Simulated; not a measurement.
# RhTe2 (Te2Rh-type): one cell, many starting occupations, part 2 of 3

DFT+U has many self-consistent solutions. How far apart do the states of RhTe2 (Te2Rh-type) lie when only the starting occupations change? Cell and atoms stay fixed.

DFT LDA+U (U_eff = 3 eV on Rh d), plane waves, PAW.

**3. Natural orbitals of the symmetric run, filled by rank**

The COD entry's cell or inner coordinates are ideal or old and differ from later refinements, so a difference from it is no clean test against experiment.

The input, input.yaml:

```yaml
crystal:
  lattice:
    - [3.91999974, 0.0, 0.0]
    - [-1.95999987, 3.39481935, 5.40999939]
    - [0.0, 0.0, 10.81999878]
  atoms:
    - { symbol: Te, position: [0.3333333333, 0.6666666667, 0.7916666667] }
    - { symbol: Te, position: [0.6666666667, 0.3333333333, 0.2083333334] }
    - { symbol: Rh, position: [0.0, 0.0, 0.0], spin: 5.0 }
    - { symbol: Te, position: [0.3333333333, 0.6666666667, 0.2916666666] }
    - { symbol: Te, position: [0.6666666667, 0.3333333333, 0.7083333334] }
    - { symbol: Rh, position: [0.0, 0.0, 0.5], spin: -5.0 }
basis:
  ecutwfc: 420
  ecutrho_ratio: 4
kpoints:
  mp_grid: { grid: [6, 6, 6] }
hamiltonian:
  xc: lda
  hubbard:
    sites:
      - { site: 2, l: d, u_eff: 3.0, starting_ns: [{ spin: up, occupation_matrix: s2up }, { spin: down, occupation_matrix: s2down }] }
      - { site: 5, l: d, u_eff: 3.0, starting_ns: [{ spin: up, occupation_matrix: s5up }, { spin: down, occupation_matrix: s5down }] }
    occupation_matrices:
      s2up:
        matrix:
          - [0.97, 0.0, 0.0, 0.0, 0.0]
          - [0.0, 0.97, 0.0, 0.0, 0.0]
          - [0.0, 0.0, 0.97, 0.0, 0.0]
          - [0.0, 0.0, 0.0, 0.97, 0.0]
          - [0.0, 0.0, 0.0, 0.0, 0.97]
      s2down:
        matrix:
          - [0.02, 0.0, 0.0, 0.0, 0.0]
          - [0.0, 0.02, 0.0, 0.0, 0.0]
          - [0.0, 0.0, 0.02, 0.0, 0.0]
          - [0.0, 0.0, 0.0, 0.02, 0.0]
          - [0.0, 0.0, 0.0, 0.0, 0.02]
      s5up:
        matrix:
          - [0.02, 0.0, 0.0, 0.0, 0.0]
          - [0.0, 0.02, 0.0, 0.0, 0.0]
          - [0.0, 0.0, 0.02, 0.0, 0.0]
          - [0.0, 0.0, 0.0, 0.02, 0.0]
          - [0.0, 0.0, 0.0, 0.0, 0.02]
      s5down:
        matrix:
          - [0.97, 0.0, 0.0, 0.0, 0.0]
          - [0.0, 0.97, 0.0, 0.0, 0.0]
          - [0.0, 0.0, 0.97, 0.0, 0.0]
          - [0.0, 0.0, 0.0, 0.97, 0.0]
          - [0.0, 0.0, 0.0, 0.0, 0.97]
    ns_hold: { iters: 10 }
scf:
  occupations: { method: gaussian, width: 0.05 }
  lower_state_search: "off"
  max_iter: 150
output:
  forces: true
  stress: true
  eigenvalues: true
  populations: true
  hubbard: { sites: [{ site: 2, l: d }, { site: 5, l: d }] }
  write_density: true
  write_potential: true
  elf: true
  volumetric_format: npy
magnetization:
  spin_polarized: true
```

At this filling each channel is wholly full or empty, so no choice of orbitals remains. The typed matrices put 0.97 on the chosen orbitals and 0.02 on the others, and are held for 10 cycles.

Command:

```sh
> dft run input.yaml --threads 4 --pin off --max-ram 6144MiB --backend cpu --events-out ev --progress --plain --runs-dir out
```

Output:

```text
Warning: RAYON_NUM_THREADS=4 ignored (pool sized by the plan → 4); use --threads N
Te: projections on atomic orbitals take those of the free atom [Kr] 4d10 5s2 5p4, of charge +0.00 (hamiltonian.pseudopotentials.projection_atoms); the dataset's partial waves leave at most 7.8e-6 of an orbital's norm unspanned inside its sphere
Rh: projections on atomic orbitals take those of the free atom [Ar 3d10] 4s2 4p6 4d8 5s1, of charge +0.00 (hamiltonian.pseudopotentials.projection_atoms); the dataset's partial waves leave at most 8.9e-6 of an orbital's norm unspanned inside its sphere
Engine: dft, aarch64-unknown-linux-gnu
Pseudopotentials: kind: paw
Pseudopotential: Te, paw, valence charge 16, recommended cutoff 420 eV (normal), Te.paw
Pseudopotential: Rh, paw, valence charge 17, recommended cutoff 420 eV (normal), Rh.paw
Functional definition: SPW92
  exchange = slater_x
  correlation = pw_c
Crystal: 6 atoms, lattice volume = 143.989 Å³
Basis set: ecut = 420 eV, 2807 PW (Γ)
Bands: 65, of which v1, the nominal top of the filled ones, is band 49 counted from 1 (48 counted from 0)
Symmetry: 4 space group operations
Space group: C2/m (ITA 12), of the structure as read, at distance tolerance 5.2e-5 Å
Magnetic group: BNS 12.63 (UNI 70), of the structure as read, at distance tolerance 5.2e-5 Å
k-points: 68 of 216
Non-local potential: Te, projectors of the file, l = 0: 2, l = 1: 2, l = 2: 2, l = 3: 2
Non-local potential: Rh, projectors of the file, l = 0: 3, l = 1: 2, l = 2: 2, l = 3: 1
PAW form: soft (Blöchl's): semilocal exchange-correlation on the pseudo side does not see the compensation charge
PAW frozen core: Te, regenerated for the run's functional, and the local potential with it (the file was generated under x = pbe(κ = 0.804, μ = 0.2195149727645171), c = pbe(β = 0.06672455060314922))
PAW frozen core: Rh, regenerated for the run's functional, and the local potential with it (the file was generated under x = pbe(κ = 0.804, μ = 0.2195149727645171), c = pbe(β = 0.06672455060314922))
PAW one-centre angular grid: Te, 590 points (default); XC on 64 Gauss nodes
PAW one-centre angular grid: Rh, 590 points (default); XC on 64 Gauss nodes
Initial density: superposition of atomic densities (chi_scale 0.1, normalization cell)
Starting moments: Σ|m| = 10 μB on 2 of 6 sites
Starting magnetic order: antiferromagnet; a translation exchanges its spin sublattices: spin-degenerate at every k-point
Initial wavefunctions: pseudopotential atomic-orbital guess
Functional: x = slater, c = lda
the translation (0, 0, 0.5) carries every atom to within crystal.symmetry.tolerance of an atom of its element with the starting moment reversed, but both spin channels are solved: the dense FFT box has an odd point count along it
SCF iter   1: F=—  HF=-39853.773268 eV  |F-HF|=—  |Δ(HF+E_count)|=         —  Δρ=9.54e-2 (↑9.54e-2 ↓9.54e-2)  dr2=1.35e1  dr2_m=9.96e0  M=-0.000 μB ∫|m|=5.466 μB  β_m=0.30  ethr=3.10e-3  ⟨swp⟩=6.3  Hψ=34925  notcnv=0  defer=510
preconditioner: auto → Kerker (q_TF=auto, 2.559 Å⁻¹)  [metal: Δε(μ)=0.011 eV  Ē_g=10.585 eV  σ=0.050 eV  W_gap=0.12  n_scr=46 (ndim 8)  ℏωp=20.1 eV  f_vac=0.005  D(μ)=4.70/eV (n_scr^D=38)]
spin=Collinear: Kerker preconditioning applied to the charge; magnetization (m = ρ↑ − ρ↓) channel mixes plain (no charge-response kernel on spin).
SCF iter   2: F=—  HF=-39853.315976 eV  |F-HF|=—  |Δ(HF+E_count)|=   4.57e-1  Δρ=8.27e-2 (↑8.27e-2 ↓8.27e-2)  dr2=5.71e-1  dr2_m=8.78e0  M=0.000 μB ∫|m|=3.967 μB  β_m=0.30  ethr=3.10e-3  ⟨swp⟩=3.0  Hψ=15292  notcnv=0  defer=1392
SCF iter   3: F=—  HF=-39854.336621 eV  |F-HF|=—  |Δ(HF+E_count)|=    1.02e0  Δρ=6.57e-2 (↑6.57e-2 ↓6.57e-2)  dr2=7.55e-1  dr2_m=5.54e0  M=-0.000 μB ∫|m|=3.458 μB  β_m=0.30  ethr=5.83e-4  ⟨swp⟩=2.0  Hψ=9352  notcnv=0  defer=1410
SCF iter   4: F=—  HF=-39854.983407 eV  |F-HF|=—  |Δ(HF+E_count)|=   6.47e-1  Δρ=4.31e-2 (↑4.31e-2 ↓4.31e-2)  dr2=1.03e0  dr2_m=2.28e0  M=0.000 μB ∫|m|=3.766 μB  β_m=0.30  ethr=5.83e-4  ⟨swp⟩=3.0  Hψ=17362  notcnv=0  defer=1414
SCF iter   5: F=—  HF=-39855.148822 eV  |F-HF|=—  |Δ(HF+E_count)|=   1.65e-1  Δρ=3.64e-2 (↑3.64e-2 ↓3.64e-2)  dr2=6.04e-2  dr2_m=1.74e0  M=-0.000 μB ∫|m|=3.243 μB  β_m=0.30  ethr=5.83e-4  ⟨swp⟩=2.3  Hψ=10914  notcnv=0  defer=1416
SCF iter   6: F=—  HF=-39855.386123 eV  |F-HF|=—  |Δ(HF+E_count)|=   2.37e-1  Δρ=2.93e-2 (↑2.93e-2 ↓2.93e-2)  dr2=3.39e-1  dr2_m=1.10e0  M=0.000 μB ∫|m|=2.993 μB  β_m=0.30  ethr=6.16e-5  ⟨swp⟩=2.0  Hψ=16061  notcnv=0  defer=1430
Mixer restart at iter 6: flushing history
spin-set hold released at iteration 6 (site moments contracting): the magnetisation degrees of freedom join the quasi-Newton model from the next iteration; the mixer history was flushed
SCF iter   7: F=—  HF=-39855.479780 eV  |F-HF|=—  |Δ(HF+E_count)|=   9.37e-2  Δρ=2.08e-2 (↑2.08e-2 ↓2.08e-2)  dr2=8.08e-2  dr2_m=5.67e-1  M=-0.000 μB ∫|m|=2.976 μB  β_m=0.64  ethr=6.16e-5  ⟨swp⟩=2.0  Hψ=14144  notcnv=0  defer=1434
SCF iter   8: F=—  HF=-39855.624394 eV  |F-HF|=—  |Δ(HF+E_count)|=   1.45e-1  Δρ=5.97e-3 (↑5.97e-3 ↓5.93e-3)  dr2=1.42e-1  dr2_m=3.15e-2  M=0.001 μB ∫|m|=2.693 μB  β_m=0.59  ethr=6.16e-5  ⟨swp⟩=2.0  Hψ=13921  notcnv=0  defer=1434
SCF iter   9: F=—  HF=-39855.613196 eV  |F-HF|=—  |Δ(HF+E_count)|=   1.12e-2  Δρ=6.40e-4 (↑6.40e-4 ↓6.39e-4)  dr2=3.60e-3  dr2_m=1.21e-4  M=-0.001 μB ∫|m|=2.725 μB  β_m=0.79  ethr=6.16e-5  ⟨swp⟩=2.0  Hψ=12192  notcnv=0  defer=1458
[... 5 lines left out ...]
SCF iter  14: F=—  HF=-39864.713632 eV  |F-HF|=—  |Δ(HF+E_count)|=   4.06e-2  Δρ=1.98e-2 (↑1.98e-2 ↓1.93e-2)  dr2=1.09e0  dr2_m=3.98e-1  M=-0.000 μB ∫|m|=0.984 μB  β_m=0.41  ethr=1.36e-6  ⟨swp⟩=3.0  Hψ=20714  notcnv=0  defer=1488
SCF iter  15: F=—  HF=-39864.794347 eV  |F-HF|=—  |Δ(HF+E_count)|=   8.07e-2  Δρ=9.47e-3 (↑9.47e-3 ↓9.46e-3)  dr2=8.89e-2  dr2_m=1.06e-1  M=-0.001 μB ∫|m|=0.732 μB  β_m=0.73  ethr=1.36e-6  ⟨swp⟩=4.0  Hψ=19215  notcnv=0  defer=1488
SCF iter  16: F=—  HF=-39865.065681 eV  |F-HF|=—  |Δ(HF+E_count)|=   2.71e-1  Δρ=2.16e-3 (↑2.14e-3 ↓2.16e-3)  dr2=1.68e-2  dr2_m=3.43e-3  M=0.000 μB ∫|m|=0.179 μB  β_m=0.96  ethr=1.36e-6  ⟨swp⟩=3.0  Hψ=20167  notcnv=0  defer=1488
SCF iter  17: F=—  HF=-39865.076758 eV  |F-HF|=—  |Δ(HF+E_count)|=   1.11e-2  Δρ=6.90e-4 (↑6.68e-4 ↓6.90e-4)  dr2=2.73e-3  dr2_m=1.98e-4  M=0.000 μB ∫|m|=0.025 μB  β_m=0.98  ethr=1.36e-6  ⟨swp⟩=2.9  Hψ=15768  notcnv=0  defer=1488
SCF iter  18: F=—  HF=-39865.076630 eV  |F-HF|=—  |Δ(HF+E_count)|=   1.28e-4  Δρ=1.75e-4 (↑1.75e-4 ↓9.21e-5)  dr2=6.42e-5  dr2_m=1.73e-5  M=0.000 μB ∫|m|=0.009 μB  β_m=0.96  ethr=1.36e-6  ⟨swp⟩=2.0  Hψ=9642  notcnv=0  defer=1488
SCF iter  19: F=—  HF=-39865.076605 eV  |F-HF|=—  |Δ(HF+E_count)|=   2.46e-5  Δρ=9.77e-5 (↑3.70e-5 ↓9.77e-5)  dr2=3.74e-5  dr2_m=1.85e-6  M=-0.000 μB ∫|m|=0.002 μB  β_m=0.79  ethr=6.56e-8  ⟨swp⟩=2.0  Hψ=13632  notcnv=0  defer=1488
SCF iter  20: F=—  HF=-39865.076603 eV  |F-HF|=—  |Δ(HF+E_count)|=   2.45e-6  Δρ=2.42e-5 (↑2.42e-5 ↓2.02e-5)  dr2=4.35e-6  dr2_m=2.90e-7  M=-0.000 μB ∫|m|=0.000 μB  β_m=0.89  ethr=3.82e-8  ⟨swp⟩=2.0  Hψ=8880  notcnv=0  defer=1488
SCF iter  21: F=—  HF=-39865.076602 eV  |F-HF|=—  |Δ(HF+E_count)|=   1.90e-7  Δρ=1.18e-5 (↑1.16e-5 ↓1.18e-5)  dr2=1.25e-6  dr2_m=4.69e-8  M=-0.000 μB ∫|m|=0.000 μB  β_m=0.95  ethr=4.44e-9  ⟨swp⟩=2.0  Hψ=9649  notcnv=0  defer=1488
SCF iter  22: F=—  HF=-39865.076602 eV  |F-HF|=—  |Δ(HF+E_count)|=   9.91e-8  Δρ=3.92e-6 (↑3.75e-6 ↓3.92e-6)  dr2=1.47e-7  dr2_m=5.17e-9  M=0.000 μB ∫|m|=0.000 μB  β_m=0.93  ethr=1.27e-9  ⟨swp⟩=2.0  Hψ=9046  notcnv=0  defer=1488
SCF iter  23: F=-39865.076602 eV  HF=-39865.076602 eV  |F-HF|=1.75e-9  |Δ(HF+E_count)|=   1.71e-8  Δρ=7.47e-7 (↑7.47e-7 ↓7.26e-7)  dr2=4.94e-9  dr2_m=5.66e-11  M=0.000 μB ∫|m|=0.000 μB  ethr=1.02e-10  ⟨swp⟩=16.8  Hψ=64855  notcnv=0
WARN: the starting moments were not kept: the SCF closed with an absolute magnetisation of 1.0e-5 μB, where they sum to 10 μB in size (2 sites). That is at most 0.1 of that sum. Measured as dr2_m measures the in/out step, that magnetisation stands 1.0e-11 eV from none, at or under the dr2_threshold of 1.0e-7 eV: it is no larger than a step whose dr2_m would equal this threshold. The system may hold no moment; this SCF shows only that its start led to no more than that. To try another start: raise the starting moments (crystal.atoms[].spin, magnetization.per_species, magnetization.initial_magnetization, or on a non-collinear deck that types none of these the spinor_matrix: blocks that start its atoms; where the total moment is fixed, keep their sum and leave initial_magnetization as it is; typed ones take the place of any that the run laid by itself, positive ones on a crystal's lanthanoids without a Hubbard term where scf.initial_density.shell_occupations: [] is typed) or, if the notice of its spin-set hold's release reads "site moments contracting" or "site moments show no strong build", lengthen the hold (scf.mixing.spin_hold: { on: { confirm: 4 } }). Each may lead to a state that holds a moment. A second SCF, from the converged charge density, with the starting moments and any scf.initial_density.shell_occupations laid on it anew, would have followed, and was not run: the deck does not ask for one (magnetization.retry_lost_moments is false, the default). To let it run, set magnetization.retry_lost_moments: true and run the deck again, where that key's refused combinations let it; where memory then withholds it, that run's warning says so.
SCF 1 converged in 23 iterations: F = -39865.076602 eV  dr2 = 4.94e-9
SCF converged after 23 iterations
Magnetization: 0.0000 μB (49.0000 up, 49.0000 down)
Absolute magnetization: 0.0000 μB (∫|ρ↑−ρ↓|, with the PAW one-centre terms)
Spin contamination: 0.0000 ħ² per cell (⟨S²⟩ above its minimum at these occupations)
Per-site moments (μB) at R_I (Å): [(-7.795266615136525e-7, 1.087576293476317), (-7.795266614966496e-7, 1.087576293476317), (-1.1530176076967543e-6, 1.087576293476317), (1.0386438318635183e-6, 1.0875762933618385), (1.0386438318549529e-6, 1.087576293361839), (4.93250367189303e-7, 1.0875762933618385)]
Free energy (F): -39865.076602 eV
Harris-Foulkes:  -39865.076602 eV  (|F-HF|=1.75e-9)
Internal energy: -39865.071144 eV  (E = F + TS)
E sigma→0 (E₀):  -39865.073873 eV
Entropy (-TS):   -0.005459 eV (-0.910 meV/atom)
Fermi energy:    12.295549 eV
--- Per-component energies (eV) ---
  E_band       = -1313.546819
  E_kinetic    = 1885.821450
  E_local      = -9452.435934  (includes V_loc(G=0)·N_el)
  E_nonlocal   = -492.057828
  E_hartree    = 4915.434885
  E_xc         = -939.490542
  E_vxc        = -979.668305  (∫ρ·V_xc dr)
  E_hubbard    = 3.297992  (on-site DFT+U / exact-exchange correction)
  E_vhub       = -18.886557  (the Hubbard potential's part of the band-sum identity)
  E_paw        = -24973.485844  (= ΣΔE_a)
  E_vpaw       = -2087.189293  (= ΣTr[D̂ρ^β])
  E_aug_tail   = 0.000790  (compensation charges beyond the density's cutoff)
  E_ewald      = -10816.115721
  E_core_change = 3.959609  (= ΣΔE_core)
  E_smearing   = -0.005459  (= −TS)
  E_closure    = -0.000000  (closes the sum)
  Σ components = -39865.076602   (vs F -39865.076602, Δ=0.00e0)
--- Specified on-site occupations, and those of the state reported ---
  electrons in the specified blocks: 9.9000 specified, 16.9884 found
  site 2 (l=d) ↓: largest change of an orbital's occupation 0.9407; electrons 0.1000 specified, 4.2471 found; spectral distance 1.8787
  site 5 (l=d) ↑: largest change of an orbital's occupation 0.9407; electrons 0.1000 specified, 4.2471 found; spectral distance 1.8787
  site 5 (l=d) ↓: largest change of an orbital's occupation 0.2849; electrons 4.8500 specified, 4.2471 found; spectral distance 0.4032
  site 2 (l=d) ↑: largest change of an orbital's occupation 0.2849; electrons 4.8500 specified, 4.2471 found; spectral distance 0.4032
--- Forces (eV/Å), atoms counted from 1 ---
  atom   1  Te     0.00000000    -0.01047728    -0.16190997
  atom   2  Te     0.00000000     0.01047728     0.16190997
  atom   3  Rh     0.00000000     0.00000000     0.00000000
  atom   4  Te     0.00000000    -0.01047894    -0.16190960
  atom   5  Te     0.00000000     0.01047894     0.16190960
  atom   6  Rh     0.00000000     0.00000000     0.00000000
  max |Σ_I F_I| component: 0.00e0 eV/Å
--- Stress (GPa, compression-positive) ---
       -3.270954       0.000000       0.000000
        0.000000      -3.181850       0.090199
        0.000000       0.090199      -3.613203
  P = ⅓ Tr σ = -3.3553 GPa (-33.553 kbar)
--- Band table (eV; the first three rows and the last of 136) ---
  k-point 0 ↑: bands = ["-64.9868", "-64.9865", "-33.0464", "-33.0411", "-33.0392", "-33.0390", "-32.9774", "-32.9773", "-24.5378", "-24.5357", "-24.5327", "-24.5311", "-24.5290", "-24.5247", "-24.5247", "-24.5212", "-24.5202", "-24.5156", "-24.5141", "-24.5118", "-24.5093", "-24.5089", "-24.5056", "-24.5054", "-24.5045", "-24.5040", "-24.5019", "-24.4998", "-0.8820", "0.9910", "1.3779", "2.0598", "6.2218", "6.3278", "7.4237", "7.8478", "7.8484", "8.2655", "8.9676", "9.5107", "9.5123", "9.8071", "9.9613", "10.1785", "10.6595", "10.9433", "12.2527", "12.9242", "12.9266", "13.9834", "14.4067", "14.5913", "14.5930", "15.0654", "16.3483", "17.2997", "18.0125", "18.8000", "19.0727", "19.6351", "19.6357", "21.1692", "22.7792", "22.8101", "23.3173"]
[... 3 lines left out ...]
Occupation matrices written to <dir>
--- Löwdin populations: 6 sites ---
  site symbol       q [e]    m [muB]
     0     Te     15.8416    -0.0000
     1     Te     15.8416    -0.0000
     2     Rh     17.1145    -0.0000
     3     Te     15.8416     0.0000
     4     Te     15.8416     0.0000
     5     Rh     17.1145     0.0000
  spilling = 0.004129 (of n_electrons = 98.000000)
--- Occupation matrices: 2 shells (run DFT+U table (all-electron-ortho-atomic); ε = 6.68e-4) ---
  Rh2 d_4D: site group D3d (-3m); on the run's cell C2h (2/m)
  Rh2 d_4D up     Tr n = 4.2471  λ = 0.685 0.685 0.956 0.960 0.961  [2× yz 0.33 Eg(1.00)/Ag(0.50) | z2 1.00 A1g(1.00)/Ag(1.00) | 2× x2-y2 0.33 Eg(1.00)/Ag(0.50)]
  Rh2 d_4D dn     Tr n = 4.2471  λ = 0.685 0.685 0.956 0.960 0.961  [2× yz 0.33 Eg(1.00)/Ag(0.50) | z2 1.00 A1g(1.00)/Ag(1.00) | 2× x2-y2 0.33 Eg(1.00)/Ag(0.50)]
  specified occupation → Rh2 d_4D up: matrix, ‖Δ‖_F = 0.4032, Tr Δ = +0.6029, displaced = 0.3015, d_λ = 0.4032; orbital distance = 0.0000
  specified occupation → Rh2 d_4D dn: matrix, ‖Δ‖_F = 1.8787, Tr Δ = -4.1471, displaced = 2.0735, d_λ = 1.8787; orbital distance = 0.0000
  Rh5 d_4D: site group D3d (-3m); on the run's cell C2h (2/m)
  Rh5 d_4D up     Tr n = 4.2471  λ = 0.685 0.685 0.956 0.960 0.961  [2× yz 0.33 Eg(1.00)/Ag(0.50) | z2 1.00 A1g(1.00)/Ag(1.00) | 2× x2-y2 0.33 Eg(1.00)/Ag(0.50)]
  Rh5 d_4D dn     Tr n = 4.2471  λ = 0.685 0.685 0.956 0.960 0.961  [2× yz 0.33 Eg(1.00)/Ag(0.50) | z2 1.00 A1g(1.00)/Ag(1.00) | 2× x2-y2 0.33 Eg(1.00)/Ag(0.50)]
  specified occupation → Rh5 d_4D up: matrix, ‖Δ‖_F = 1.8787, Tr Δ = -4.1471, displaced = 2.0735, d_λ = 1.8787; orbital distance = 0.0000
  specified occupation → Rh5 d_4D dn: matrix, ‖Δ‖_F = 0.4032, Tr Δ = +0.6029, displaced = 0.3015, d_λ = 0.4032; orbital distance = 0.0000
  Tr n, λ and their labels are of the run-group-symmetrised matrices; stabiliser: 16 of 16 elements of G0×{1,Θ} (closed), max defect 3.3e-6 at τ = 1.4e-4
```

It took 43 s on 4 threads of Arm Neoverse V2, shared host; peak memory 1.3 GiB.

End state: no gap, pressure -3.4 GPa, no moment over 0.05 μB in any sphere, largest force component 0.16 eV/Å, 4 symmetry operations imposed. The program reports that the typed filling wasn't kept.

The shells' filling, with natural orbitals sorted by occupation:

| shell | channel | electrons | over 0.8 | 0.2 to 0.8 | under 0.2 |
| --- | --- | --- | --- | --- | --- |
| Rh 4d (atom 3) | up | 4.25 | 3 | 2 | 0 |
| Rh 4d (atom 3) | down | 4.25 | 3 | 2 | 0 |

Density in a lattice plane of the grid's cell (edges 3.92 and 10.82 Å, at 0.000 of the third edge), which holds Rh.

Values in e/Å³, 12 rows by 6 columns:
```
 1.37  0.49  0.29  0.31  0.29  0.49
 0.07  0.09  0.19  0.29  0.19  0.09
 0.02  0.04  0.09  0.13  0.09  0.03
 0.07  0.09  0.19  0.29  0.19  0.09
 1.22  0.48  0.29  0.31  0.29  0.48
14.80  4.15  0.29  0.17  0.29  4.15
 1.22  0.48  0.29  0.31  0.29  0.48
 0.07  0.09  0.19  0.29  0.19  0.09
 0.02  0.03  0.09  0.13  0.09  0.04
 0.07  0.09  0.19  0.29  0.19  0.09
 1.37  0.49  0.29  0.31  0.29  0.49
15.22  4.31  0.29  0.17  0.29  4.31
```
Columns run along the first of these edges and rows up along the second, over one cell in 6 and 12 even steps from the bottom left corner. Atoms in the plane (fractional): Rh at (0.00, 0.00), Rh at (0.00, 0.50).

ELF in the same plane.

Ten even steps from '0' (0.01) to '9' (0.78):
```
96244426
43466643
22566652
00256520
00022200
00256520
22566652
32466642
96244426
99322239
96244426
32466642
22566652
00256520
00022200
00256520
22566652
43466643
96244426
99322239
```
Columns run along the first of these edges and rows up along the second, over one cell in 8 and 20 even steps from the bottom left corner. Atoms in the plane (fractional): Rh at (0.00, 0.00), Rh at (0.00, 0.50).

Both are smooth fields of the valence electrons: close to the nuclei they are not physical.

The highest ELF values outside the cores: 0.69 beside Te, off the lines to its neighbours, 1.3 Å from Te; 0.59 on the Te–Rh line, 1.2 Å from Te.

ELF in the plane through atom 1 (Te) and two of its nearest Rh neighbours, 7.2 Å on a side, that atom in the middle and its first bond to the right.

Ten even steps from ' ' (0.01) to '@' (0.78):
```
####******++==------::::----::--==******########==
**==::--==++**==--++######**----****++--::==**##**
==      ::++**==--##@@@@@@##--==##**::      ==####
++..    ::**##==--**@@@@@@##----**++::      ==**##
**++--==++**##==--++####**++----++++++----==****++
########****==--::--::::::----::--++++****####**--
==++++++==::....--++**##****++--::--========----::
::::::::..    ::++##****++++++++==--::--======----
******++--....--****==..  ..==****--==##@@@@%%**::
##%%%%%%##--::==##**--      ::****--==%%@@@@@@**--
######%%%%++::==####++..  ..==**##----##@@@@%%**--
******####++::::**####********##++----========--::
******####==....--**########**==::::------======--
****####++::..    ..::----::::....::==**####****++
==++====--....  ..::------::..  ..--****++----==++
----::::::::::--++####%%%%**==..::++##**::      ==
----------::--++########%%%%##--::++##**::      ==
----====--::--**##******##%%##==::==####++----==**
--------------**********######==..::**########****
```
Atoms in the plane (Å from the middle): Te (2.4, 2.6), Te (2.9, -2.6), Te (0.0, 0.0), Rh (2.6, 0.0), Te (-2.9, 2.6), Rh (-0.3, 2.6).

(Part 2 of 3 ends here.)
